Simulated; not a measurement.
# Structures of ReS₂: which is lowest?

Plane-wave DFT with scalar-relativistic PAW potentials, cutoff 420 eV, Γ-centred meshes chosen by cell and gap, Gaussian smearing with energies taken to zero width. Every cell was relaxed (cell and atoms) in a run of its own, within the symmetry of its start. Functional: PBE.

Relaxed structures (starts from databases or built by putting these elements on another compound's sites):
A. Fd-3m, 6 atoms in the computed cell, a = 10.092 Å; sites (symmetry × multiplicity) Re -43m × 8, S .-3m × 16; start: built
B. P6_3/mmc, 6 atoms in the computed cell, a = 3.310 Å, c = 14.075 Å; sites (symmetry × multiplicity) Re -6m2 × 2, S 3m. × 4; start: built

Task: Rank them by energy. Could pressure change the order?

Result:
| structure | group | E − E(lowest) (meV/atom) | V (Å³/atom) | gap on mesh (eV) |
| --- | --- | --- | --- | --- |
| B | P6_3/mmc | 0.0 | 22.26 | 0.00 |
| A | Fd-3m | 343 | 42.83 | 0.00 |

B is lowest, 343 meV/atom under A. The lowest is also the densest of these, so pressure wouldn't bring one of the others in at first order. Other structures may lie lower than all of these, and vibrations aren't counted.

Spin-orbit coupling is left out, which matters for the bands of heavy elements.

Time and hardware: of two timed runs behind this (PBE cell relaxation; inputs of 6 atoms), the shorter needed 19 s of wall time and the longer 1.9 min, on one thread of AMD EPYC (Zen 3) or Intel Xeon Platinum 8375C (Ice Lake). The hosts were shared, so the times are rough. The program was a development build.
